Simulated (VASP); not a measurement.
The system is ScPt.

```
Sc Pt
1.0
     3.26303    0.00000    0.00000
     0.00000    3.26303    0.00000
     0.00000    0.00000    3.26303
Sc Pt
1 1
Cartesian
  1.6315 1.6315 1.6315
  0.0000 0.0000 0.0000
```

The cell comes from a database or a generator and needn't be the stable form of this composition.

Program: VASP 6.6.1. Alike in all runs: task single point; level PBEsol; potentials or basis VASP PAW PBE potentials, release 64 (Sc_sv, Pt); no spin polarisation; cell as given. Hardware: 1 thread of Intel(R) Xeon(R) Platinum 8259CL CPU @ 2.50GHz (Skylake/Cascade Lake), with other jobs on the host.

Q: Order these runs on this cell by their wall time, lowest first.
A. k mesh 12 × 12 × 12; cutoff (eV) 520; smearing gaussian 0.5 eV
B. k mesh 20 × 20 × 20; cutoff (eV) 520; smearing gaussian 0.1 eV
C. k mesh 12 × 12 × 12; cutoff (eV) 900; smearing gaussian 0.1 eV

A: A (44 s), C (94 s), B (190 s).
